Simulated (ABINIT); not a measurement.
# TiRh (P4/mmm) in ABINIT: notebook

One crystal, TiRh, is run at these levels: revPBE, PW91, WC, PBE; tasks: single point, relaxation of cell and atoms.

Program: ABINIT 10.8.3 (patched build). These are calculated values, not measurements. Logs are shortened: lines on timing, memory, paths and dates and some standing lists are left out, and cuts for length are marked. The log counts tension as positive stress, the text compression.

### Step 1. The structure

The structure is tetragonal, space group P4/mmm (No. 123). Conventional cell: a = 2.988 Å, b = 2.988 Å, c = 3.350 Å, α = 90.00°, β = 90.00°, γ = 90.00°. Rh (site symmetry 4/mmm) is surrounded by 8 Ti at 2.70 Å and 4 Rh at 2.99 Å. Ti (site symmetry 4/mmm) has 8 Rh at 2.70 Å and 4 Ti at 2.99 Å as nearest neighbours.

### Step 2. Single point, revPBE

run.abi reads:

```
# Pseudopotentials
pp_dirpath "./"
pseudos "Rh.GGA_PBE-JTH.xml, Ti.GGA_PBE-JTH.xml"

# Structure
acell 3*1.0
rprim
     5.6465016604     0.0000000000     0.0000000000
     0.0000000000     5.6465016604     0.0000000000
     0.0000000000     0.0000000000     6.3305825175
ntypat 2
znucl 45 22
natom 2
typat 1 2
xred
     0.0000000000     0.0000000000     0.0000000000
     0.5000000000     0.5000000000     0.5000000000

# Plane-wave basis
ecut 517.016339 eV
pawecutdg 38.0
pawxcdev 0

# k points
kptopt 1
ngkpt 9 9 8
nshiftk 1
shiftk 0.0 0.0 0.0

# Exchange and correlation
ixc 14

# Bands and occupations
nband 19
occopt 3
tsmear 0.05 eV

# SCF cycle
nstep 100
tolvrs 1.0e-9

# Output
iomode 3
prtwf 0
prtden 0
prteig 0
prtebands 0
enunit 1
```

Potentials or basis: JTH PAW PBE v2.0.

The run is started by

```console
$ abinit run.abi > log 2>&1
```

run.abo:

```text
.Version 10.8.3 of ABINIT
 Symmetries : space group P4/m m m (#123); Bravais tP (primitive tetrag.)
================================================================================
 Values of the parameters that define the memory need of the present run
     intxc =       0    ionmov =       0      iscf =      17    lmnmax =      18
     lnmax =       6     mgfft =      27  mpssoang =       3    mqgrid =    3001
     natom =       2  nloc_mem =       2    nspden =       1   nspinor =       1
    nsppol =       1      nsym =      16    n1xccc =       1    ntypat =       2
    occopt =       3   xclevel =       2
       mpw =         820          nfft =       15552          nkpt =          75
 PAW method is used; the additional fine FFT grid is defined by:
   mgfftf=        36    nfftf =     36864
================================================================================
================================================================================

--------------------------------------------------------------------------------
------------- Echo of variables that govern the present computation ------------
--------------------------------------------------------------------------------
 -outvars: echo values of preprocessed input variables --------
            acell      1.0000000000E+00  1.0000000000E+00  1.0000000000E+00 Bohr
              amu      1.02905500E+02  4.78800000E+01
             ecut      1.90000000E+01 Hartree
           enunit           1
                       outvar_i_n : Printing only first  50 k-points.
              ixc          14
                       outvar_i_n : Printing only first  50 k-points.
         kptrlatt        9    0    0      0    9    0      0    0    8
          kptrlen      5.06446601E+01
            natom           2
            nband          19
            ngfft          24      24      27
          ngfftdg          32      32      36
             nkpt          75
            nstep         100
             nsym          16
           ntypat           2
                       prtocc : prtvol=0, do not print more k-points.
           occopt           3
        pawecutdg      3.80000000E+01 Hartree
         pawxcdev           0
           prtden           0
        prtebands           0
           prteig           0
            prtwf           0
            rprim      5.6465016604E+00  0.0000000000E+00  0.0000000000E+00
                       0.0000000000E+00  5.6465016604E+00  0.0000000000E+00
                       0.0000000000E+00  0.0000000000E+00  6.3305825175E+00
          spgroup         123
           tolvrs      1.00000000E-09
           tsmear      1.83746611E-03 Hartree
            typat      1  2
           useylm           1
                       outvars : Printing only first  50 k-points.
           xangst      0.0000000000E+00  0.0000000000E+00  0.0000000000E+00
                       1.4939999990E+00  1.4939999990E+00  1.6749999989E+00
            xcart      0.0000000000E+00  0.0000000000E+00  0.0000000000E+00
                       2.8232508302E+00  2.8232508302E+00  3.1652912587E+00
             xred      0.0000000000E+00  0.0000000000E+00  0.0000000000E+00
                       5.0000000000E-01  5.0000000000E-01  5.0000000000E-01
            znucl       45.00000   22.00000

================================================================================

 chkinp: Checking input parameters for consistency.

================================================================================
== DATASET  1 ==================================================================

--- !DatasetInfo
iteration_state: {dtset: 1, }
dimensions: {natom: 2, nkpt: 75, mband: 19, nsppol: 1, nspinor: 1, nspden: 1, mpw: 820, }
cutoff_energies: {ecut:  19.0, pawecutdg:  38.0, }
electrons: {nelect:   2.90000000E+01, charge:   0.00000000E+00, occopt:   3.00000000E+00, tsmear:   1.83746611E-03, }
meta: {optdriver: 0, ionmov: 0, optcell: 0, iscf: 17, paral_kgb: 0, }
...

 Exchange-correlation functional for the present dataset will be:
  GGA: revPBE functional - ixc=14
  Zhang and Yang, PRL 80, 890 (1998)

 Real(R)+Recip(G) space primitive vectors, cartesian coordinates (Bohr,Bohr^-1):
 R(1)=  5.6465017  0.0000000  0.0000000  G(1)=  0.1771008  0.0000000  0.0000000
 R(2)=  0.0000000  5.6465017  0.0000000  G(2)=  0.0000000  0.1771008  0.0000000
 R(3)=  0.0000000  0.0000000  6.3305825  G(3)=  0.0000000  0.0000000  0.1579633
 Unit cell volume ucvol=  2.0183784E+02 bohr^3
 Angles (23,13,12)=  9.00000000E+01  9.00000000E+01  9.00000000E+01 degrees

 Coarse grid specifications (used for wave-functions):

 getcut: wavevector=  0.0000  0.0000  0.0000  ngfft=  24  24  27
         ecut(hartree)=     19.000   => boxcut(ratio)=   2.09309

 Fine grid specifications (used for densities):

 getcut: wavevector=  0.0000  0.0000  0.0000  ngfft=  32  32  36
         ecut(hartree)=     38.000   => boxcut(ratio)=   2.04227

--- Pseudopotential description ------------------------------------------------
- pspini: atom type   1  psp file is ./Rh.GGA_PBE-JTH.xml
 Pseudopotential format is: paw10
 basis_size (lnmax)=  6 (lmn_size= 18), orbitals=   0   0   1   1   2   2
 Spheres core radius: rc_sph= 2.21251062
 Shapefunction is SIN type: shapef(r)=[sin(pi*r/rshp)/(pi*r/rshp)]**2
 Radius for shape functions =  2.00372819
 Compensation charge density is not taken into account in XC energy/potential

- pspini: atom type   2  psp file is ./Ti.GGA_PBE-JTH.xml
 Pseudopotential format is: paw10
 basis_size (lnmax)=  6 (lmn_size= 18), orbitals=   0   0   1   1   2   2
 Spheres core radius: rc_sph= 2.30802695
 Shapefunction is BESSEL type: shapef(r,l)=aa(1,l)*jl(q(1,l)*r)+aa(2,l)*jl(q(2,l)*r)
 Radius for shape functions =  2.01037111
 Compensation charge density is not taken into account in XC energy/potential

   1.37791458E+03                                ecore*ucvol(ha*bohr**3)
--------------------------------------------------------------------------------

[... 7 lines left out ...]

     iter   Etot(hartree)      deltaE(h)  residm     nres2
 ETOT  1  -166.50030273307    -1.665E+02 2.826E+01 2.939E+01
 ETOT  2  -170.66090880268    -4.161E+00 3.039E-01 1.167E+02
 ETOT  3  -170.09914367918     5.618E-01 1.502E-01 3.010E+01
 ETOT  4  -170.12644431509    -2.730E-02 1.323E-01 3.124E+01
 ETOT  5  -170.02289684350     1.035E-01 1.037E-01 9.171E+00
 ETOT  6  -169.98822583618     3.467E-02 2.131E-01 3.271E+00
 ETOT  7  -169.98717413627     1.052E-03 2.731E-02 2.836E+00
 ETOT  8  -169.98143321599     5.741E-03 2.367E-03 1.766E-01
 ETOT  9  -169.98377120629    -2.338E-03 2.276E-03 1.271E+00
 ETOT 10  -169.98249531047     1.276E-03 1.844E-03 4.306E-01
 ETOT 11  -169.98151387462     9.814E-04 1.035E-03 4.566E-02
 ETOT 12  -169.98150383512     1.004E-05 8.188E-04 1.691E-02
 ETOT 13  -169.98145972096     4.411E-05 1.538E-04 6.173E-05
 ETOT 14  -169.98146254470    -2.824E-06 3.781E-04 8.186E-05
 ETOT 15  -169.98146238866     1.560E-07 1.048E-04 7.220E-05
 ETOT 16  -169.98146230523     8.344E-08 3.520E-04 1.911E-05
 ETOT 17  -169.98146225969     4.553E-08 5.202E-05 8.152E-07
 ETOT 18  -169.98146225881     8.844E-10 2.960E-04 3.065E-08
 ETOT 19  -169.98146225884    -3.055E-11 3.165E-05 1.086E-08
 ETOT 20  -169.98146225882     2.046E-11 2.428E-04 2.889E-09
 ETOT 21  -169.98146225881     5.627E-12 2.397E-05 5.174E-11

 At SCF step   21       nres2   =  5.17E-11 < tolvrs=  1.00E-09 =>converged.

 Cartesian components of stress tensor (hartree/bohr^3)
  sigma(1 1)= -8.41788655E-05  sigma(3 2)=  0.00000000E+00
  sigma(2 2)= -8.41788655E-05  sigma(3 1)=  0.00000000E+00
  sigma(3 3)= -1.78980952E-04  sigma(2 1)=  0.00000000E+00

--- !ResultsGS
iteration_state: {dtset: 1, }
comment   : Summary of ground state results
lattice_vectors:
- [  5.6465017,   0.0000000,   0.0000000, ]
- [  0.0000000,   5.6465017,   0.0000000, ]
- [  0.0000000,   0.0000000,   6.3305825, ]
lattice_lengths: [   5.64650,    5.64650,    6.33058, ]
lattice_angles: [ 90.000,  90.000,  90.000, ] # degrees, (23, 13, 12)
lattice_volume:   2.0183784E+02
convergence: {deltae:  5.627E-12, res2:  5.174E-11, residm:  2.397E-05, diffor: null, }
etotal    :  -1.69981462E+02
entropy   :   0.00000000E+00
fermie    :   4.58982498E-01
cartesian_stress_tensor: # hartree/bohr^3
- [ -8.41788655E-05,   0.00000000E+00,   0.00000000E+00, ]
- [  0.00000000E+00,  -8.41788655E-05,   0.00000000E+00, ]
- [  0.00000000E+00,   0.00000000E+00,  -1.78980952E-04, ]
pressure_GPa:   3.4064E+00
xred      :
- [  0.0000E+00,   0.0000E+00,   0.0000E+00, Rh]
- [  5.0000E-01,   5.0000E-01,   5.0000E-01, Ti]
cartesian_forces: # hartree/bohr
- [ -0.00000000E+00,  -0.00000000E+00,  -0.00000000E+00, ]
- [ -0.00000000E+00,  -0.00000000E+00,  -0.00000000E+00, ]
force_length_stats: {min:   0.00000000E+00, max:   0.00000000E+00, mean:   0.00000000E+00, }
...

 Integrated electronic density in atomic spheres:
 ------------------------------------------------
 Atom  Sphere_radius  Integrated_density
    1        2.21251         14.93446157
    2        2.30803         10.16740088

================================================================================

 ----iterations are completed or convergence reached----

 Mean square residual over all n,k,spin=   54.269E-09; max=  23.973E-06
 reduced coordinates (array xred) for    2 atoms
       0.000000000000      0.000000000000      0.000000000000
       0.500000000000      0.500000000000      0.500000000000
 rms dE/dt=  0.0000E+00; max dE/dt=  0.0000E+00; dE/dt below (all hartree)
    1       0.000000000000      0.000000000000      0.000000000000
    2       0.000000000000      0.000000000000      0.000000000000

 cartesian coordinates (angstrom) at end:
    1      0.00000000000000     0.00000000000000     0.00000000000000
    2      1.49399999899127     1.49399999899127     1.67499999886463

 cartesian forces (hartree/bohr) at end:
    1     -0.00000000000000    -0.00000000000000    -0.00000000000000
    2     -0.00000000000000    -0.00000000000000    -0.00000000000000
 frms,max,avg= 0.0000000E+00 0.0000000E+00   0.000E+00  0.000E+00  0.000E+00 h/b

 cartesian forces (eV/Angstrom) at end:
    1     -0.00000000000000    -0.00000000000000    -0.00000000000000
    2     -0.00000000000000    -0.00000000000000    -0.00000000000000
 frms,max,avg= 0.0000000E+00 0.0000000E+00   0.000E+00  0.000E+00  0.000E+00 e/A
 length scales=  1.000000000000  1.000000000000  1.000000000000 bohr
              =  0.529177210544  0.529177210544  0.529177210544 angstroms
 Fermi (or HOMO) energy (eV) =  12.48955   Average Vxc (eV)= -12.23256
 Eigenvalues (   eV  ) for nkpt=  75  k points:
 kpt#   1, nband= 19, wtk=  0.00154, kpt=  0.0000  0.0000  0.0000 (reduced coord)
 -66.38071  -45.06945  -34.25112  -34.23671  -34.23671  -21.21068  -21.11625  -21.11625
   5.07017    7.31335    7.43236   10.06112   10.06112   10.72278   12.81718   13.72269
  15.00429   15.10536   15.10536
 prteigrs : prtvol=0 or 1, do not print more k-points.

--- !EnergyTerms
iteration_state     : {dtset: 1, }
comment             : Components of total free energy in Hartree
kinetic             :  2.27836141320872E+01
hartree             :  3.18338117887061E+01
xc                  : -8.38404597015497E+00
Ewald energy        : -1.32567252724471E+02
psp_core            :  6.82683963051336E+00
local_psp           : -1.11037486571590E+02
PAW spherical_terms :  2.05638225046632E+01
internal            : -1.69980697210246E+02
'-kT*entropy'       : -7.64344614654936E-04
total_energy        : -1.69981461554861E+02
total_energy_eV     : -4.62543120502569E+03
...

--- !EnergyTermsDC
iteration_state     : {dtset: 1, }
comment             : '"Double-counting" decomposition of free energy'
band_energy         : -1.59525745034828E+01
Ewald energy        : -1.32567252724471E+02
psp_core            :  6.82683963051336E+00
xc_dc               : -2.98979093986191E+01
PAW spherical_terms :  1.61019908186057E+00
internal            : -1.69980697914199E+02
'-kT*entropy'       : -7.64344614654936E-04
total_energy_dc     : -1.69981462258814E+02
total_energy_dc_eV  : -4.62543122418122E+03
...

--- !EnergyTermsWithPAWCore
iteration_state     : {dtset: 1, }
comment             : 'Components of total free energy, including PAW core contributions'
Total energy        : -5.63855739152881E+03
Total energy DC     : -5.63855739223276E+03
Total energy (eV)   : -1.53432963051022E+05
Total energy DC (eV): -1.53432963070177E+05
...

 Cartesian components of stress tensor (hartree/bohr^3)
  sigma(1 1)= -8.41788655E-05  sigma(3 2)=  0.00000000E+00
  sigma(2 2)= -8.41788655E-05  sigma(3 1)=  0.00000000E+00
  sigma(3 3)= -1.78980952E-04  sigma(2 1)=  0.00000000E+00

-Cartesian components of stress tensor (GPa)         [Pressure=  3.4064E+00 GPa]
- sigma(1 1)= -2.47662773E+00  sigma(3 2)=  0.00000000E+00
- sigma(2 2)= -2.47662773E+00  sigma(3 1)=  0.00000000E+00
- sigma(3 3)= -5.26580141E+00  sigma(2 1)=  0.00000000E+00

== END DATASET(S) ==============================================================
================================================================================

 -outvars: echo values of variables after computation  --------
            acell      1.0000000000E+00  1.0000000000E+00  1.0000000000E+00 Bohr
           etotal     -1.6998146226E+02
            fcart     -0.0000000000E+00 -0.0000000000E+00 -0.0000000000E+00
                      -0.0000000000E+00 -0.0000000000E+00 -0.0000000000E+00
            rprim      5.6465016604E+00  0.0000000000E+00  0.0000000000E+00
                       0.0000000000E+00  5.6465016604E+00  0.0000000000E+00
                       0.0000000000E+00  0.0000000000E+00  6.3305825175E+00
           strten     -8.4178865519E-05 -8.4178865519E-05 -1.7898095217E-04
                       0.0000000000E+00  0.0000000000E+00  0.0000000000E+00
           xangst      0.0000000000E+00  0.0000000000E+00  0.0000000000E+00
                       1.4939999990E+00  1.4939999990E+00  1.6749999989E+00
             xred      0.0000000000E+00  0.0000000000E+00  0.0000000000E+00
                       5.0000000000E-01  5.0000000000E-01  5.0000000000E-01
 Calculation completed.
```

Run time: 49 s. Hardware: 1 thread of Arm Neoverse V2, shared host; peak memory 0.12 GiB.

What came out:

* Free energy: -4625.4312 eV
* Pressure: 3.4 GPa
* Band gap on the k mesh: none (metal or under the smearing width)
* Valence electrons inside the program's atomic spheres: Rh 14.93; Ti 10.17

Caveat: the PAW data sets were made with another functional, which shifts forces and pressure a little.

(Continued in part 2 of 2.)
